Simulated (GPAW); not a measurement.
Write an ASE script for GPAW 26.7.0 that does the following.

```
Task                : phonons
Functional          : PBE
Potentials or basis : GPAW PAW data sets (gpaw-data 1.2.1)
Cutoff              : 510 eV
Basis               : pw
k mesh              : 5 × 5 × 2
Occupations         : fermi-dirac, width 0.05 eV
Spin                : no spin polarisation
Maxiter             : 150
Convergence         : density=1e-06 eigenstates=1e-09
Supercell           : 1 × 1 × 1
Supercell k mesh    : 5 × 5 × 2
Displacement        : 0.03
Relaxed first       : cell
Ecut relax          : 600
```

The structure of HgTe lies in POSCAR:

```
HgTe
1.0
    4.6554375016      0.0000000000      0.0000000000
   -2.3277187508      4.0317271421      0.0000000000
    0.0000000000      0.0000000000     10.4231886400
Hg Te
3 3
Direct
    0.6838584700      0.0000000000      0.3333333333
    0.0000000000      0.6838584700      0.6666666667
    0.3161415300      0.3161415300      0.0000000000
    0.5144290500      0.0000000000      0.8333333333
    0.0000000000      0.5144290500      0.1666666667
    0.4855709500      0.4855709500      0.5000000000
```

Measurements of this composition are mostly on another form, of space group No. 216.

The input as run:

run.py

```python
import json
import numpy as np
from ase import Atoms
from ase.constraints import FixSymmetry
from ase.filters import FrechetCellFilter
from ase.io import read, write
from ase.optimize import BFGS
from phonopy import Phonopy
from phonopy.structure.atoms import PhonopyAtoms
from gpaw import GPAW, PW

atoms = read('POSCAR')

calc = GPAW(mode=PW(600),
            xc='PBE',
            kpts={'size': (5, 5, 2), 'gamma': True},
            occupations={'name': 'fermi-dirac', 'width': 0.05},
            nbands=44,
            convergence={'density': 1e-06, 'eigenstates': 1e-09},
            maxiter=150,
            txt='gpaw.txt')
atoms.calc = calc
atoms.set_constraint(FixSymmetry(atoms))
BFGS(FrechetCellFilter(atoms), trajectory='relax.traj', logfile='-').run(fmax=0.005, steps=40)
atoms.set_constraint()
energy = atoms.get_potential_energy()
forces = atoms.get_forces()
stress = atoms.get_stress()
calc.write('gs.gpw')
write('result.traj', atoms)
print('Cell:', atoms.cell.cellpar().round(4))
print(atoms.get_scaled_positions().round(5))

def force_constants(scale):
    unit = PhonopyAtoms(symbols=atoms.get_chemical_symbols(), cell=atoms.cell[:] * scale**(1 / 3),
                        scaled_positions=atoms.get_scaled_positions())
    ph = Phonopy(unit, supercell_matrix=np.diag([1, 1, 1]), primitive_matrix=np.eye(3), symprec=1e-4)
    ph.generate_displacements(distance=0.03)
    forces = []
    for i, sc in enumerate(ph.supercells_with_displacements):
        a = Atoms(sc.symbols, cell=sc.cell, scaled_positions=sc.scaled_positions, pbc=True)
        c = GPAW(mode=PW(510),
                 xc='PBE',
                 kpts={'size': (5, 5, 2), 'gamma': True},
                 occupations={'name': 'fermi-dirac', 'width': 0.05},
                 nbands=44,
                 convergence={'density': 1e-06, 'eigenstates': 1e-09},
                 maxiter=150,
                 txt=f'disp-{scale:.3f}-{i:02d}.txt')
        a.calc = c
        f = a.get_forces()
        forces.append(f - f.mean(axis=0))
        print(f'displacement {i}: drift', f.mean(axis=0).round(5), flush=True)
    ph.forces = forces
    ph.produce_force_constants()
    ph.symmetrize_force_constants()
    return ph

qpoints = [[0.0, 0.0, 0.0]]
results = {}
for scale in [1.0]:
    ph = force_constants(scale)
    ph.run_qpoints(qpoints)
    nu = ph.qpoints.frequencies * 33.35641  # THz to cm^-1
    results[f'{scale:.3f}'] = nu.tolist()
    for qp, f in zip(qpoints, nu):
        print(scale, np.round(qp, 4), f.round(2))
json.dump(results, open('phonons.json', 'w'))
```

Potentials or basis: GPAW PAW data sets (gpaw-data 1.2.1), pw.

Run with:

```bash
$ OMP_NUM_THREADS=1 python run.py
```

Results of the run:

```json
{
  "Relaxed volume": "33.53 Å³/atom",
  "Relaxed cell": "a = 4.722 Å, b = 4.722 Å, c = 10.419 Å, α = 90.00°, β = 90.00°, γ = 120.00°",
  "Space group after relaxing (to 0.05 Å)": "P3_121 (No. 152)",
  "Pressure after relaxing": "0.0 GPa",
  "Band gap on the k mesh": "0.57 eV, indirect (least direct gap 0.72 eV)",
  "Highest phonon frequency at Γ, LO-TO splitting left out": "167 cm⁻¹"
}
```

Caveat: the cutoff is short for stress and forces, so pressures can be off by a GPa or more; the LO-TO splitting is left out; spin-orbit coupling is left out, which moves the levels of the heavy elements; an odd mesh through Γ misses points on the zone boundary, where band edges often lie.

It took 28 min on 1 thread of AMD EPYC 7R43 64-Core Processor (Zen 3), with other jobs on the host, peak memory 1.1 GiB.
